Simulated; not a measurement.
AlAs (started from an entry of an open crystallographic database), relaxed with r2SCAN. Space group F-43m (No. 216), cubic; conventional cell a = 5.678 Å, 22.88 Å³ an atom. Around Al lie 4 As at 2.46 Å; around As lie 4 Al at 2.46 Å.

The axes x, y and z are those of this cell:
```
Al As
1.0
     0.00000    2.83893    2.83893
     2.83893    0.00000    2.83893
     2.83893    2.83893    0.00000
Al As
1 1
Direct
  0.00000 0.00000 0.00000
  0.25000 0.25000 0.25000
```

Unstrained: The PBE gap is indirect, 1.460 eV (Γ to X), below the direct gap of 1.983 eV at Γ. r2SCAN gives an indirect gap of 1.815 eV, from Γ to X; the least direct gap is 2.631 eV at Γ. HSE06 gives an indirect gap of 2.093 eV, from Γ to X; the least direct gap is 2.875 eV at Γ. Meshes: PBE 8×8×8, r2SCAN 8×8×8, HSE06 6×6×6. Strains are changes of length per length, and xy shears are angles. After each strain the atoms were relaxed again with r2SCAN within the symmetry that the strain leaves, so tilts or polar shifts that break it weren't tested; points keep the names that they have in the unstrained zone. Calculated for a static, non-magnetic cell.

(1) One strain changed the r2SCAN stress by xx +0.05, yy +0.05, zz -0.02, xy -2.18 GPa (compression positive) and the gap by -0.234 eV (PBE), -0.247 eV (r2SCAN), -0.242 eV (HSE06). Which kind of strain was it, and roughly how large?

(2) One strain changed the r2SCAN stress by xx -5.47, yy -5.47, zz -3.36 GPa (compression positive) and the gap by -0.156 eV (PBE), -0.126 eV (r2SCAN), -0.115 eV (HSE06). Which kind of strain was it, and roughly how large?

Results:

(1) Xy shear, engineering strain (angle) +3.73 %. The pattern of the stress gives the kind; the size needs the stiffness, so it is an estimate.

(2) Biaxial +3.71 % in x and y, z held. The pattern of the stress gives the kind; the size needs the stiffness, so it is an estimate.

Spin-orbit coupling is left out.

The meshes of the hybrids are coarse, so their gaps aren't converged to the digits shown.

Wall time of the runs with 2 atoms in the input: PBE single point (3 runs), 0.93 to 3.2 s each; r2SCAN single point (3 runs), 1.9 to 7.5 s each; HSE06 single point (3 runs), 30 to 67 s each. They ran on 4 threads of Arm Neoverse N1 or Arm Neoverse V1. Launch command: `dft run input.yaml --threads 4 --pin off --max-ram 5529MiB --backend cpu --events-out ev --progress --plain --runs-dir out`. This isn't a like-for-like benchmark. The hosts were shared, and the program was a development build.
